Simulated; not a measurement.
# SiO$_{2}$: the gap against volume

SiO$_{2}$, Ama2, a = 8.291 Å, b = 8.793 Å, c = 4.977 Å. This isn't the usual stable structure of the compound. The program: r2SCAN, PAW, 500 eV, Γ-centred 4×6×6 mesh on 12 atoms, Gaussian smearing 0.02 eV; no spin polarisation. Shape and atoms are relaxed at each volume; x = ln(V/V0) with V0 = 15.121 Å³/atom. The gap is read at the mesh points alone.

```tsv
x	gap y (eV)
-0.0619	6.602
-0.0305	6.503
0.0000	6.407
0.0296	6.317
0.0583	?
```

Problem. Fit a straight line to the other rows, give the volume deformation potential of the gap and its pressure coefficient, and predict the missing gap. B0 = 25.2 GPa.

Solution. Means x = -0.01570, y = 6.4573; Σ(Δx)² = 0.004652, ΣΔxΔy = -0.01451; the slope is their ratio. y = 6.4083 − 3.1184 x. The slope is the deformation potential a = dE_g/d ln V = -3.12 eV, and dE_g/dP = −a/B0 = 124 meV/GPa. At x = 0.0583 the fit asked for gives 6.226 eV. The run gave 6.231 eV, so the fit is 0.005 eV too low, a small miss on the scale of the series. The form still works here, 31 % of the fitted range beyond its end.

Semilocal functionals give gaps under the measured ones; changes of the gap mostly carry over better.

Wall time of the runs with 12 atoms in the input, where recorded: r2SCAN cell relaxation, 1.8 min on 2 threads of Intel Xeon Platinum 8375C (Ice Lake); r2SCAN fixed-volume relaxation (4 runs), 2.5 to 3.1 min each on 2 threads of Arm Neoverse V1. Each time covers all that its run computed. The hosts were shared with other jobs. The program was a development build.
